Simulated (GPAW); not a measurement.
A run of GPAW 26.7.0 is set up as follows.

Contents of run.py:

```python
from ase.dft.bandgap import bandgap
from ase.io import read, write
from ase.units import GPa
from gpaw import GPAW, PW

atoms = read('TaC.xyz')

calc = GPAW(mode=PW(800),
            xc='PBE',
            kpts={'size': (10, 10, 10), 'gamma': True},
            occupations={'name': 'methfessel-paxton', 'order': 0, 'width': 0.011},
            nbands=19,
            convergence={'density': 1e-05, 'energy': 1e-05},
            maxiter=150,
            txt='gpaw.txt')
atoms.calc = calc
energy = atoms.get_potential_energy()
forces = atoms.get_forces()
stress = atoms.get_stress()
calc.write('gs.gpw')
write('result.traj', atoms)
print(f'Energy: {energy:.6f} eV')
print('Forces (eV/A):')
print(forces.round(4))
print('Stress (GPa):', (stress / GPa).round(3))
print('Fermi level:', round(calc.get_fermi_level(), 4), 'eV')
print(f'Gap: {bandgap(calc)[0]:.4f} eV, direct: {bandgap(calc, direct=True)[0]:.4f} eV')
```

Contents of TaC.xyz:

```xyz
2
Lattice="0.0000000000 2.2230000000 2.2230000000 2.2230000000 0.0000000000 2.2230000000 2.2230000000 2.2230000000 0.0000000000" Properties=species:S:1:pos:R:3 pbc="T T T"
Ta     0.0000000000      0.0000000000      0.0000000000
C      2.2230000000      2.2230000000      2.2230000000
```

Potentials or basis: GPAW PAW data sets (gpaw-data 1.2.1), pw.

Launch:

```bash
$ OMP_NUM_THREADS=1 python run.py
```

Problem. Estimate the band gap on the k mesh.

Solution. None (metal or under the smearing width).

Problem. Predict the pressure.

Solution. 7.2 GPa.

The run has no spin-orbit coupling, so splittings on Ta are missing.

Cost: the PBE single point behind this (2 atoms in its input) took 22 s (wall time) on one thread of Arm Neoverse V1. The host was shared with other jobs.
